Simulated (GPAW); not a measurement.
Crystal: ZrN.

```
Zr N
1.0
     0.00000    2.30000    2.30000
     2.30000    0.00000    2.30000
     2.30000    2.30000    0.00000
Zr N
1 1
Cartesian
  2.3000 2.3000 2.3000
  0.0000 0.0000 0.0000
```

```yaml
Program: GPAW 26.7.0
Task: relaxation of cell and atoms
Functional: revPBE
Dispersion: D4
Potentials_or_basis: the program's PAW data sets (release 1.2.1) made for this functional
Cutoff: 800 eV
Basis: pw
k_mesh: 10 × 10 × 10
Occupations: fermi-dirac, width 0.05 eV
Spin: no spin polarisation
```

At the start: pressure -8.5 GPa; volume 12.17 Å³/atom.

Task: How do energy, volume and symmetry change on relaxing?

Result: Over 4 steps the energy falls by 10.2 meV/atom and the volume is 11.74 Å³/atom (-3.5 %); space group Fm-3m (No. 225, to 0.05 Å).

The path:
```csv
step,energy change (eV),largest force (eV/Å),pressure (GPa),volume (Å³)
1,0.0000,0.0000,-8.49,24.33
2,-0.0135,0.0000,-5.37,24.00
3,-0.0203,0.0000,0.23,23.46
4,-0.0204,0.0000,-0.01,23.48
```

Final structure:
```xyz
2
Lattice="0.0000 2.2727 2.2727 2.2727 0.0000 2.2727 2.2727 2.2727 0.0000" Properties=species:S:1:pos:R:3 pbc="T T T"
Zr    2.2727    2.2727    2.2727
N     0.0000    0.0000    0.0000
```

Caveat: the real-space grid changes only in steps as the cell moves; pairwise dispersion overbinds metals, which lowers pressure and volume.

Time and hardware: the revPBE+D4 cell relaxation behind this (2 atoms in its input) took 2.5 min on one thread of Arm Neoverse V2. The host was shared with other jobs.
